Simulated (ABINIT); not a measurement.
A run of ABINIT 10.8.3 (patched build):

Contents of run.py:

```python
import json, os
import numpy as np
from ase.units import GPa
from ase.calculators.abinit import Abinit, AbinitProfile
from ase.io import read

atoms = read('POSCAR')
atoms.set_initial_magnetic_moments([0.6, 4.0])

profile = AbinitProfile(command='abinit', pp_paths=[os.path.abspath('pseudos')])
params = dict(
    pps='pawxml', xc='PBE',
    ecut=707.496,
    pawecutdg=1306.1465,
    kptopt=1,
    ngkpt=[9, 9, 9],
    nshiftk=1,
    shiftk=[0.0, 0.0, 0.0],
    ixc=11,
    nband=22,
    occopt=3,
    tsmear=0.05,
    nstep=100,
    tolvrs=1e-09,
    prtwf=0,
    prtden=0,
)

atoms.calc = Abinit(profile=profile, directory='run', **params)
energy = atoms.get_potential_energy()
forces = atoms.get_forces()
stress = atoms.get_stress()
print(f'energy {energy:.6f} eV')
print('forces (eV/A)')
print(np.round(forces, 5))
print('stress (GPa, Voigt, tension positive)', np.round(stress / GPa, 4))
json.dump(dict(energy=energy, forces=forces.tolist(), stress=stress.tolist(), cell=atoms.cell.tolist(), frac=atoms.get_scaled_positions(wrap=False).tolist()), open('results.json', 'w'))
```

The input POSCAR:

```
MnRh
1.0
    3.0440000000      0.0000000000      0.0000000000
    0.0000000000      3.0440000000      0.0000000000
    0.0000000000      0.0000000000      3.0440000000
Rh Mn
1 1
Direct
    0.5000000000      0.5000000000      0.5000000000
    0.0000000000      0.0000000000      0.0000000000
```

Potentials or basis: JTH PAW PBE v2.0.

Run with:

```bash
$ python run.py
```

Hardware: 1 thread of Arm Neoverse N1 (shared host).

Q: How long does it take, and how much memory?

A: It took 2.8 min on 1 thread of Arm Neoverse N1, with other jobs on the host, peak memory 0.16 GiB. Counts: scf iterations 21, mpi ranks 1, k points 35, bands 22, plane waves 1223.
